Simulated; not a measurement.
TiSi2: the effect of functional

Crystal: TiSi2.

```
CELL_PARAMETERS angstrom
-1.49225 1.73466 4.26751
1.49225 -1.73466 4.26751
1.49225 1.73466 -4.26751
ATOMIC_POSITIONS crystal
Ti 0.00000 0.00000 0.00000
Si 0.67008 0.67008 0.00000
Si 0.32992 0.32992 0.00000
```

The cell comes from a database or a generator and needn't be the stable form of this composition.

The cell isn't the ideal one: volume scaled by 1.04.

Alike in all runs:

* Program: an electronic-structure code
* Task: single point
* Potentials or basis: all-electron LAPW, scalar-relativistic
* Basis error allowed: 0.002 eV/atom
* k mesh: 12 × 12 × 12
* Occupations: fermi-dirac, width 0.05 eV
* Spin: no spin polarisation

```tsv
functional	cutoff	pressure (GPa)	largest force (eV/Å)
LDA	197 eV (chosen from the basis error)	?	?
PBEsol	196 eV (chosen from the basis error)	-8.4	0.09
r2SCAN	196 eV (chosen from the basis error)	-7.3	0.01
```

**Question.** What does the run with functional LDA give?

**Answer.** Pressure -11.1 GPa; largest force 0.14 eV/Å.

Wall-clock times with 3 atoms in the input: LDA single point, 27 s; PBEsol single point, 27 s; r2SCAN single point, 30 s. They ran on 2 threads of Arm Neoverse V1. Each time covers all that its run computed. The hosts were shared with other jobs. The program was a development build.
